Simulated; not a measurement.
**TiSi2: do the settings matter for the field gradients?**

Cell: a computed structure from the Materials Project (it need not be an observed phase).

Space group Cmcm (No. 63); a = 3.5302, b = 13.5186, c = 3.5652 Å.

```
site  Wyckoff  site symmetry       x       y       z
  Ti       4c            m2m  0.5000  0.6031  0.7500
 Si3       4c            m2m  0.5000  0.9417  0.7500
 Si5       4c            m2m  0.5000  0.2503  0.7500
```

One atom of each set is listed; the run and its k-mesh use a cell of 6 atoms with edges of 6.99, 6.99, 3.57 Å.

Reference run. Computed with an electronic-structure code: DFT, PBE, plane waves and PAW, scalar-relativistic, 420 eV cutoff, Γ-centred 10×10×9 k-points, Fermi–Dirac smearing 0.05 eV.

(1) The input is changed as follows: `kpoints.mp_grid.shift`: not typed → [0.5, 0.5, 0.5]. What happens to V_zz (10²¹ V/m²) and η?

## Answers

(1) 

```tsv
site	V_zz reference	η reference	V_zz changed	η changed
Ti	-0.84	0.19	-0.87	0.18
Si3	4.03	0.25	4.04	0.25
Si5	-2.08	0.04	-2.07	0.03
```

The largest change of V_zz is on Ti, from -0.84 to -0.87. SCF iterations: 6 and 6.

On the reference run: With no gap above 0.1 eV, as in a metal, the gradients can converge slowly in k.

Cost: two timed runs behind this (inputs of 6 atoms) took 25 s of wall time each, on one thread of Arm Neoverse V2. Launch command: `dft run input.yaml --threads 1 --pin off --max-ram 3072MiB --backend cpu --events-out ev --progress --plain --runs-dir out`. The hosts were shared, and the program was a development build.
